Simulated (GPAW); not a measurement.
## BaAlSiH in GPAW: convergence with plane-wave cutoff (eV)

Crystal: BaAlSiH.

```xyz
4
Lattice="4.3342 0.0000 0.0000 -2.1671 3.7536 0.0000 0.0000 0.0000 5.2626" Properties=species:S:1:pos:R:3 pbc="T T T"
Ba    0.0000    0.0000    0.0023
Si    0.0000    2.5024    2.8539
Al    2.1671    1.2512    2.4484
H     2.1671    1.2512    0.7100
```

The cell comes from a database or a generator and needn't be the stable form of this composition.

```yaml
Program: GPAW 26.7.0
Task: convergence study
Functional: LDA
Potentials_or_basis: the program's PAW data sets (release 1.2.1) made for this functional
Cutoff: 200 eV
Basis: pw
k_mesh: 6 × 6 × 4
Occupations: fermi-dirac, width 0.05 eV
Spin: no spin polarisation
```

These are the settings of the first run; the series varies plane-wave cutoff (eV), with any setting tied to it.

Hardware: 1 thread of Arm Neoverse V1, with other jobs on the host.

| plane-wave cutoff (eV) | energy less the tightest run, at zero smearing (meV/atom) | pressure (GPa) | largest force (eV/Å) | gap on the mesh (eV) | SCF cycles | CPU time (s) | peak memory (GiB) |
| --- | --- | --- | --- | --- | --- | --- | --- |
| 200 | 65.90 | -3.64 | 0.156 | 0.669 | 10 | 7.4 | 0.13 |
| 250 | 37.29 | -3.68 | 0.119 | 0.683 | 10 | 7.8 | 0.14 |
| 300 | 20.65 | -3.48 | 0.105 | 0.683 | 10 | 12 | 0.15 |
| 350 | 12.68 | -3.38 | 0.092 | 0.688 | 10 | 12 | 0.15 |
| 400 | 7.89 | -3.34 | 0.087 | 0.689 | 10 | 13 | 0.16 |
| 500 | 2.85 | -3.27 | 0.082 | 0.690 | 10 | 21 | 0.18 |
| 600 | 1.18 | -3.23 | 0.080 | 0.691 | 10 | 24 | 0.19 |
| 800 | 0.22 | -3.21 | 0.080 | 0.691 | 10 | 43 | 0.23 |
| 1000 | 0.00 | -3.21 | 0.080 | 0.691 | 10 | 46 | 0.28 |

Against the tightest run, the energy stays within 1 meV/atom from 800 on; the pressure stays within 0.1 GPa from 500 on; the largest force stays within 0.005 eV/Å from 500 on; the gap on the mesh stays within 0.01 eV from 250 on. The tightest run that finished is the yardstick and may itself not be fully converged.

Caveat, for the tightest run too: spin-orbit coupling is left out, which moves the levels of the heavy elements.
